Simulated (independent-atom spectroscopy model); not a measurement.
**BaMnF₄: calculated X-ray and electron spectroscopy data**

Density 4.661 g/cm³ (from a cell in the Crystallography Open Database); formula mass 268 g/mol; mass fractions Ba 51.2 %, Mn 20.5 %, F 28.3 %.

**Electron-excited X-ray lines.** Calculated thin-foil intensities (RBEB ionisation, xraylib yields and rates) for an ideal detector. Only a fixed set of main lines is modelled (Kα, Kβ; from Sc Lℓ, Lη, Lα, Lβ1-4,6,15, Lγ1-3; from Gd Mα and Mβ, which are rough), and Siegbahn partners within 80 eV are merged at their weighted mean. Lines under 0.5 % are left out.

Conditions: 60 keV beam, spectrum up to 10 keV.

```tsv
energy (keV)	assignment	relative intensity
0.556	Mn Lℓ	3.7
0.568	Mn Lη	1.1
0.637	Mn Lα1,2	27.9
0.648	Mn Lβ1	8.6
0.677	F Kα1,2	100.0
0.720	Mn Lβ3,4	1.7
3.954	Ba Lℓ	1.2
4.465	Ba Lα1,2	32.3
4.827	Ba Lβ1	14.2
4.897	Ba Lβ3,4	5.5
5.157	Ba Lβ2,15	5.1
5.531	Ba Lγ1	2.3
5.804	Ba Lγ2,3	1.3
5.895	Mn Kα1,2	34.7
6.490	Mn Kβ1,3	4.6
```

**Photoelectron survey.** Simulated without chemical shifts from Dirac-Slater cross sections, dipole angular factors and TPP-2M paths; analyser transmission is flat. The TPP-2M gap parameter is set to 0, which shortens the paths if the solid is an insulator. Listed are full shells bound by more than 14 eV, with kinetic energy above 150 eV and area above 1 % of the strongest (a doublet is listed only if both partners pass the cuts on binding and kinetic energy, and then whole if its stronger partner passes 1 %); Auger lines and the 2s levels of N, O and F are left out, and shallow levels are bands in real solids.

Conditions: photon energy 1253.6 eV, 90° between source and analyser.

Peaks as binding energy (eV) (assignment, relative intensity): 14.8 (Ba 5p3/2, 3.2), 17.0 (Ba 5p1/2, 1.6), 30.3 (Ba 5s, 1.7), 47.2 (Mn 3p, 12.0), 82.3 (Mn 3s, 5.5), 89.9 (Ba 4d5/2, 27.1), 92.6 (Ba 4d3/2, 18.7), 178.6 (Ba 4p3/2, 19.1), 192.0 (Ba 4p1/2, 9.1), 253.5 (Ba 4s, 7.8), 638.7 (Mn 2p3/2, 47.2), 649.9 (Mn 2p1/2, 24.0), 685.4 (F 1s, 95.8), 769.1 (Mn 2s, 17.7), 780.5 (Ba 3d5/2, 100.0), 795.7 (Ba 3d3/2, 66.6).

**Electron mean free paths.** Computed with TPP-2M (inelastic) and free-atom Dirac partial waves (elastic, transport); the effective attenuation length for overlayers is L = λ(1 − 0.738 ω) with albedo ω = λ/(λ + λ_tr). The TPP-2M gap parameter is set to 0, which shortens the paths if the solid is an insulator. Both formulas are extrapolated above 2 keV.

TPP-2M valence count per formula unit: 37; free-electron plasmon energy 23.1 eV.

```csv
energy (eV),inelastic λ (nm),elastic (nm),transport (nm),albedo,attenuation length (nm)
500,1.20,0.804,3.45,0.257,0.970
1000,1.99,1.19,7.93,0.200,1.69
1040,2.05,1.22,8.35,0.197,1.75
1200,2.28,1.33,10.1,0.185,1.97
1400,2.57,1.47,12.4,0.172,2.25
1650,2.93,1.62,15.4,0.160,2.58
3000,4.74,2.39,35.8,0.117,4.33
5000,7.22,3.37,76.4,0.086,6.76
```
